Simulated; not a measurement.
Predict the output of the script below (Python API).

`run_eps.py`
```python
# -*- coding: utf-8 -*-
import warnings

import dft as az
import numpy as np


def main():
    warnings.simplefilter("ignore", az.DeckWarning)

    vectors = np.array([
        [3.99359044, 0.0, 0.0],
        [-1.99679522, 3.45855078, 0.0],
        [0.0, 0.0, 6.58610919],
    ])
    gaas = (
        az.Lattice.of(vectors)
        .atom("Ga", (1 / 3, 2 / 3, 0.9999841))
        .atom("Ga", (2 / 3, 1 / 3, 0.4999841))
        .atom("As", (1 / 3, 2 / 3, 0.3740159))
        .atom("As", (2 / 3, 1 / 3, 0.8740159))
    )

    model = (
        gaas.calculation()
        .functional("lda")
        .basis(38 * az.Ry)
        .kpoints(6, 6, 4)
        .occupations("fixed")
        .dielectric()
    )
    outcome = model.run()
    response = outcome.dielectric
    eps = np.asarray(response.eps_inf)

    print("eps_inf")
    print(np.round(eps, 3) + 0.0)
    for index, (site, z) in enumerate(zip(outcome.lattice.sites, response.zstar_e)):
        print("Born charge tensor of", site.symbol, index)
        print(np.round(z, 3) + 0.0)
    print(f"charge neutrality missed by {response.zstar_sum_residual_pre_e:.4f} e before the sum rule")


if __name__ == "__main__":
    main()
```

Output of `python run_eps.py`:
```text
RunWarning: field response: inside a basis, on 14×14×8 points, memory doesn't hold the 18×18×10 that were asked: take ε∞, Z* and everything formed from them with what they may err, as stated (eps_inf_uncertainty, zstar_uncertainty_e), and compare with field_mesh: kpoints on a denser kpoints.mp_grid
eps_inf
[[14.297  0.     0.   ]
 [ 0.    14.297  0.   ]
 [ 0.     0.    14.822]]
Born charge tensor of Ga 0
[[1.988 0.    0.   ]
 [0.    1.988 0.   ]
 [0.    0.    2.27 ]]
Born charge tensor of Ga 1
[[1.988 0.    0.   ]
 [0.    1.988 0.   ]
 [0.    0.    2.27 ]]
Born charge tensor of As 2
[[-1.988  0.     0.   ]
 [ 0.    -1.988  0.   ]
 [ 0.     0.    -2.27 ]]
Born charge tensor of As 3
[[-1.988  0.     0.   ]
 [ 0.    -1.988  0.   ]
 [ 0.     0.    -2.27 ]]
charge neutrality missed by 0.3428 e before the sum rule
```
(Warnings from the package without file and line.)

Reading the output:
- Under fixed occupations the level called the Fermi level is the highest filled one on the SCF mesh; off the mesh a filled band can lie a little above it.
- Averages over directions belong to no single polarisation, least of all in layered crystals.
- The mesh doesn't settle the field response to the digits printed.
- This cell is a computed structure, which may not be the phase found in nature.
- This is the electronic (clamped-ion) response; a semilocal gap that is too small tends to raise it. The typed mesh is that of the SCF; the response is solved on denser meshes that the run picks.
- The script silences the warnings on its input, which a real study should read.
- Wall time of the script: 7.7 min on 1 thread of Arm Neoverse V2, on a shared host, peak memory 2.1 GiB.
